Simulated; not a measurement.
Crystal: TiO.

```
Ti O
1.0
     3.03100    0.00000    0.00000
    -1.51550    2.62492    0.00000
     0.00000    0.00000    3.23770
Ti O
1 1
Direct
  0.66667 0.33333 0.00000
  0.00000 0.00000 0.50000
```

```yaml
Program: an electronic-structure code
Task: relaxation of cell and atoms
Functional: PBEsol
Potentials_or_basis: built-in PAW
Cutoff: "420 eV (not typed: the program's choice for these potentials)"
k_mesh: 10 × 10 × 8
Occupations: fermi-dirac, width 0.05 eV
Spin: no spin polarisation
```

At the start: volume 12.88 Å³/atom.

**Question.** Where does the relaxation end?

**Answer.** It ends after 10 steps and the volume is 9.41 Å³/atom (-26.9 %); space group P-6m2 (No. 187, to 0.05 Å).

The path:
```csv
step,energy change (eV),largest force (eV/Å),volume (Å³)
1,0.0000,0.0000,25.76
2,-0.6780,0.0000,23.04
3,-1.1265,0.0000,20.60
4,-1.2486,0.0000,18.52
5,-1.2534,0.0000,18.93
6,-1.2538,0.0000,18.89
7,-1.2539,0.0000,18.87
8,-1.2469,0.0000,18.87
9,-1.2472,0.0000,18.82
10,-1.2470,0.0000,18.82
```

Final structure:
```
CELL_PARAMETERS angstrom
2.78921 0.00000 0.00000
-1.39460 2.41553 0.00000
0.00000 0.00000 2.79328
ATOMIC_POSITIONS crystal
Ti 0.66667 0.33333 0.00000
O 0.00000 0.00000 0.50000
```

Caveat: the volume moved by over 15 %; the plane-wave basis is chosen anew once the cell has moved, so the energies of steps on either side of that aren't comparable; the pressure holds a Pulay correction of +0.7 GPa for the finite cutoff; the PAW data sets come from PBE, with cores solved anew for the run's functional, which leaves a small shift of forces and pressure.

Cost: the PBEsol cell relaxation behind this (2 atoms in its input) took 12 s (wall time) on 2 threads of Arm Neoverse V2, with a peak memory of 0.32 GiB. Command: `dft run input.yaml --threads 2 --pin off --max-ram 5632MiB --backend cpu --events-out ev --progress --plain --runs-dir out`. The host was shared, and the program was a development build.
